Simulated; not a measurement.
Runs of the program on LaSb. Symmetry: Fm-3m, No. 225, cubic system. Conventional cell: a = 6.490 Å, b = 6.490 Å, c = 6.490 Å, α = 90.00°, β = 90.00°, γ = 90.00°. La (site symmetry m-3m) is surrounded by 6 Sb at 3.25 Å. Sb (site symmetry m-3m) has 6 La at 3.25 Å as nearest neighbours.

| task | level | cell | k mesh | cutoff (eV) | gap on the mesh (eV) | pressure (GPa) |
| --- | --- | --- | --- | --- | --- | --- |
| relaxation of cell and atoms | RPBE | relaxed | 7 × 7 × 7 | - | - | 0.0 |
| band structure | LDA | as given | 7 × 7 × 7 | 162 | - | -2.3 |
| elastic constants | LDA | as given | 5 × 5 × 5 | 174 | none | (a) |
| band structure | PBEsol | strain_z = 0 | 7 × 7 × 7 | 163 | - | -0.9 |
| elastic constants | PBEsol | as given | 5 × 5 × 5 | 175 | none | -0.9 |

Alike in all rows: potentials or basis all-electron LAPW, scalar-relativistic; no spin polarisation; smearing fermi-dirac 0.05 eV; basis error allowed 0.001 eV/atom.

Problem. Estimate the missing entries.

Solution. (a) -2.2.

Caveats: spin-orbit coupling is left out, which moves the levels of the heavy elements (some runs); the k mesh is thin for a metal, which can move the energy by tens of meV per atom (some runs); a metal's response needs a denser mesh (some runs); elastic constants of metals need much finer meshes, so these are rough (some runs).

A k mesh can miss the band edges, and the runs leave out spin-orbit coupling on La, Sb.

A gap of «none» marks a metal or a gap under the smearing width.

Runs at the PBE level aren't shown here.

Wall time of the runs with 2 atoms in the input: PBEsol band structure, 5.1 s; LDA band structure, 12 s; RPBE cell relaxation, 19 s; LDA elastic-constant run, 24 s; PBEsol elastic-constant run, 37 s. They ran on 2 threads of Intel Xeon Platinum 8259CL (Skylake/Cascade Lake) or Intel Xeon Platinum 8488C (Sapphire Rapids). The times give a sense of scale, and aren't a controlled comparison. The hosts were shared, so the times are rough. The program was a development build.
